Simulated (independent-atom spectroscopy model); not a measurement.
**Microprobe k-ratios of RbInMo₂O₈**

Material: RbInMo₂O₈, density 3.867 g/cm³ (from a cell in the Crystallography Open Database). Simulated microprobe data: single-scattering Monte Carlo (8000 tracks, Dirac elastic cross sections, Joy-Luo stopping), k-ratios against notional pure-element standards, absorption on the way out, no fluorescence or Coster-Kronig feeding. H to Be give no line. Absorption of lines under 1 keV comes from tables that are poor there, so their k-ratios are uncertain by tens of per cent; lines near an edge of the matrix are ill-defined too.

Input settings:

```yaml
task: "epma"
elements: ["Rb", "In", "Mo", "O"]
counts: [1, 1, 2, 8]
density: 3.867   # g/cm^3
beam_energy: 25.0   # keV
take_off_angle: 52.5   # deg
```

Beam 25 keV at normal incidence, take-off angle 52.5°.

```tsv
line	mass share (%)	k-ratio	k / mass fraction	escaping fraction	mean depth (nm)
Rb Lα	16.4	0.121	0.74	0.51	1100
In Lα	22.1	0.163	0.74	0.66	1000
Mo Lα	36.9	0.288	0.78	0.61	1100
O Kα	24.6	0.0383	0.16	0.06	1200
```

Run: 1.2 s of CPU time on 1 thread of Intel(R) Xeon(R) Processor @ 2.60GHz (shared host), peak memory 0.87 GiB. The time includes the standards where they had not yet been cached.
